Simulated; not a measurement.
## Relaxing neodymium (dhcp)

The calculation used DFT, RPBE, plane waves (420 eV) with PAW, scalar-relativistic. (PAW data from PBE, frozen cores regenerated.)

k-point mesh 10×10×3, Fermi-Dirac smearing 0.05 eV, starting moments 3.00 ×4 μB. Cell and atoms relax.

Starting structure:

```xyz
4
Lattice="3.6579 0.0000 0.0000 -1.8289 3.1678 0.0000 0.0000 0.0000 11.7992" Properties=species:S:1:pos:R:3 pbc="T T T"
Nd    0.0000    0.0000    0.0000
Nd    0.0000    0.0000    5.8996
Nd    0.0000    2.1119    8.8494
Nd    1.8289    1.0559    2.9498
```

Question: The pressure at the start is 2.1 GPa. By how much does the volume change?

Answer: From 34.18 to 38.32 Å³ per atom, 12.1 %. The final cell has a = 3.805 Å, c = 12.224 Å (c/a = 3.212).

Question: How much energy does the relaxation gain?

Answer: 26.0 meV per atom.

Question: Which magnetic state does it end in?

Answer: ferromagnetic, net 4.27 μB per atom; moments 3.92 ×2, 3.86 ×2 μB.

Open f shells have many self-consistent states, so the state found may not be the lowest.

Cost: a run of the RPBE relaxation behind this (4 atoms in its input) took 1.7 min (wall time) on 4 threads of Arm Neoverse V1, with a peak memory of 0.86 GiB. The host was shared, and the program was a development build.
